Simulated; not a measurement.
ZrRu, DFT, PBEsol, PAW with the program's default frozen-core files, scalar-relativistic, run on 1 thread of Intel(R) Xeon(R) Platinum 8488C (Sapphire Rapids) on a shared host.

The cell comes from COD entry 1539013, which wasn't checked; take it as a given geometry. The listed cell was then made from it by scaling, straining or moving an atom.

Command: `dft run input.yaml --threads 1 --pin off --max-ram 3072MiB --backend cpu --events-out ev --progress --plain --runs-dir out`

```yaml
crystal:
  lattice:
    - [3.3137416729, 0.0, 0.0]
    - [0.0, 3.3137416729, 0.0]
    - [0.0, 0.0, 3.3137416729]
  atoms:
    - { symbol: Zr, position: [0.5, 0.5, 0.5] }
    - { symbol: Ru, position: [0.0, 0.0, 0.0] }
kpoints:
  mp_grid: { grid: [13, 13, 13] }
scf:
  occupations: { method: fermi_dirac, width: 0.08 }
hamiltonian:
  xc: pbesol
  pseudopotentials: { kind: paw }
output:
  forces: true
  stress: true
  eigenvalues: true
  efg: { contact_densities: true }
```

Problem. How large is the problem that the program sets up?

Solution. 84 irreducible k-points, 739 plane waves at Γ, 18 bands.

Problem. Estimate the wall time and the peak memory.

Solution. 4.7 s of wall time for 6 SCF iterations, with a peak of 0.46 GiB. Times on shared machines scatter by tens of per cent.

Problem. And the same cell and mesh by all-electron PAW (datasets made for this crystal), asked for forces, stress, eigenvalues, efg, on the same hardware?

Solution. 14 s, peak memory 0.56 GiB.
